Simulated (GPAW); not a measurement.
GaGeTe:

```xyz
6
Lattice="2.0361 1.1755 12.0049 -2.0361 1.1755 12.0049 0.0000 -2.3511 12.0049" Properties=species:S:1:pos:R:3 pbc="T T T"
Te    0.0000    0.0000   31.9222
Te    0.0000    0.0000    4.0925
Ge    0.0000    0.0000   24.4095
Ge    0.0000    0.0000   11.6053
Ga    0.0000    0.0000   26.8456
Ga    0.0000    0.0000    9.1691
```

The cell is a database's computed one.

Base run:

| Quantity | Value |
| --- | --- |
| Program | GPAW 26.7.0 |
| Functional | PBEsol |
| Potentials or basis | PAW data sets generated in the run's folder for this functional |
| Cutoff | 600 eV |
| Basis | pw |
| k mesh | 8 × 8 × 8 |
| Occupations | fermi-dirac, width 0.05 eV |
| Spin | no spin polarisation |

Its results: band gap on the k mesh 0.24 eV, direct; pressure -0.4 GPa; largest force 0.067 eV/Å.

The run is repeated on the same cell with these changes: k mesh from 8 × 8 × 8 to 5 × 5 × 5. What comes out?

Band gap on the k mesh 0.50 eV, direct; pressure -0.3 GPa; largest force 0.082 eV/Å.

Caveats: spin-orbit coupling is left out, which moves the levels of the heavy elements; the mesh misses the band edges, which the band path finds closer together (some runs).

Not every run made on this cell is shown here.

Wall-clock times with 6 atoms in the input: PBEsol single point, 5.4 min on 4 MPI ranks of Arm Neoverse V1; PBEsol band structure, 5.5 min on 4 MPI ranks of AMD EPYC 7R43 (Zen 3). Each time covers all that its run computed. The hosts were shared, so the times are rough.
